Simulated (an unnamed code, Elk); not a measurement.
TlCl: Kohn–Sham core eigenvalues

```
CELL_PARAMETERS angstrom
3.83400 0.00000 0.00000
0.00000 3.83400 0.00000
0.00000 0.00000 3.83400
ATOMIC_POSITIONS crystal
Tl 0.00000 0.00000 0.00000
Cl 0.50000 0.50000 0.50000
```

Atom numbers follow the list: Tl1, Cl2.

The cell is COD entry 9008794, as deposited and not checked against the literature; nothing was relaxed. It is an old determination, and later ones may differ.

Method: Elk 11.2.3 with local patches, DFT, PBE, all-electron APW+lo, Dirac cores, scalar-relativistic bands.

Sampling and basis: a Γ-centred 6×6×6 k mesh, Fermi–Dirac smearing of 0.0136 eV, R·Kmax = 8 on the mean sphere radius, lmax = 10, no spin polarisation; Elk's stock basis has no local orbital for empty d or f shells, so empty levels can lie too high; the unnamed code's LAPW agrees with Elk's plain run of this crystal within 0.15 eV in the gap (where the two part, Elk's levels and gaps are left out).

Levels are Kohn–Sham eigenvalues in eV below the valence-band top. Cores are solved by the Dirac equation on point nuclei, without Breit or QED terms; the bands are scalar-relativistic. These are initial-state values: measured binding energies are usually larger (except deep s levels of the heaviest atoms), while splittings and shifts carry over better.

Tl1 (sphere radius 2.80 bohr, 79.39 e inside): 1s 85486.6, 2s 15203.5, 2p1/2 14591.2, 2p3/2 12525.1, 3s 3624.6, 3p1/2 3349.0, 3p3/2 2889.7, 3d3/2 2436.2, 3d5/2 2338.1, 4s 804.85, 4p1/2 686.22, 4p3/2 574.54, 4d3/2 381.27, 4d5/2 360.44, 4f5/2 110.96, 4f7/2 106.36, 5s 125.09
Cl2 (sphere radius 2.20 bohr, 15.63 e inside): 1s 2743.0, 2s 244.68, 2p1/2 184.74, 2p3/2 183.04

Problem. What are the spin–orbit splittings of the core shells of Cl2?

Solution. 2p 1.7 eV.

Shifts from these values (positive: deeper below the valence-band top) under changes of the run:

```
                 change  Tl1 1s (eV)  Tl1 5s (eV)  Cl2 1s (eV)  Cl2 2p3/2 (eV)
volume scaled by 0.9405        +0.10        +0.11        +0.26           +0.27
         functional LDA       -67.68        +0.11        -9.38           -0.03
  volume scaled by 1.03        -0.03        -0.04        -0.11           -0.12
        functional AM05            ?        +0.09            ?           -0.20
  volume scaled by 1.06        -0.06        -0.07        -0.22           -0.23
  volume scaled by 0.97        +0.04        +0.05        +0.12           +0.13
```

Problem. Give the missing entry: row "functional AM05", column "Tl1 1s (eV)".

Solution. -63.30.

Problem. Give the missing entry: row "functional AM05", column "Cl2 1s (eV)".

Solution. -8.53.

Wall-clock times with 2 atoms in the input: unnamed code, 7.1 s, on one thread of Arm Neoverse N1 or Intel Xeon Platinum 8375C (Ice Lake), where recorded. The unnamed code was a development build.
